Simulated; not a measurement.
# BaAu₂: how the axes shrink under pressure

BaAu₂, P6/mmm, a = 4.784 Å, c = 4.109 Å. The structure is a COD entry; whether it is the stable form wasn't checked. The program: PBEsol, PAW, 420 eV, Γ-centred 12×12×10 mesh on 3 atoms, Gaussian smearing 0.10 eV; no spin polarisation. Cell and atoms are relaxed at each pressure, and no other structure is tried, so the rows at high pressure may lie past a change of phase. y = 100 ln(c/c0) with c0 = 4.1089 Å, so nearly a change in per cent. The pressures are the targets, met within 0.04 GPa.

```
P (GPa) y  100 ln(a/a0)
   -3.0       ?             ?
    0.0    0.00          0.00
    3.0   -5.43         -0.40
    8.0  -13.12         -0.74
   15.0  -22.02         -0.77
   30.0  -32.24         -1.56
   60.0  -38.60         -4.39
```

**Question.** Fit y = c1 P + c2 P² to the other rows, give the linear compressibility along c, and predict the missing y.

**Answer.** Least squares on the rows shown. y = −1.6242 P + 0.016436 P². The linear compressibility along c is −c1/100 = 16.24 per TPa, against 0.45 along a from the same fit to the last column (its missing entry is 0.85): the crystal is softer along c at low pressure. The runs next to zero pressure give 18.56 and 2.08, so a parabola over the whole range misstates the start. With a term in P³ added, the coefficient of P becomes -1.937, 19 % more, which shows how far this figure hangs on the form. At P = -3.0 the fit asked for gives 5.02. The run gave 5.75, so the fit is 0.73 too low, within the rms miss on the fitted rows (1.16). The parabola turns at P = 49.4, between the two outer rows, which can neither show nor exclude a turn there.

The mesh isn't the same in all rows (12×12×10, 12×12×12, 12×12×14). Spin–orbit coupling is left out, which can shift energies with elements as heavy as these.

Cost: 7 of the runs behind this (inputs of 3 atoms) took 65 to 90 s of wall time each (median 79 s), on one thread of Arm Neoverse V2. For example: PBEsol cell relaxation, 65 s. Launch command: `dft run input.yaml --threads 1 --pin off --max-ram 2560MiB --backend cpu --events-out ev --progress --plain --runs-dir out`. The hosts were shared, and the program was a development build.
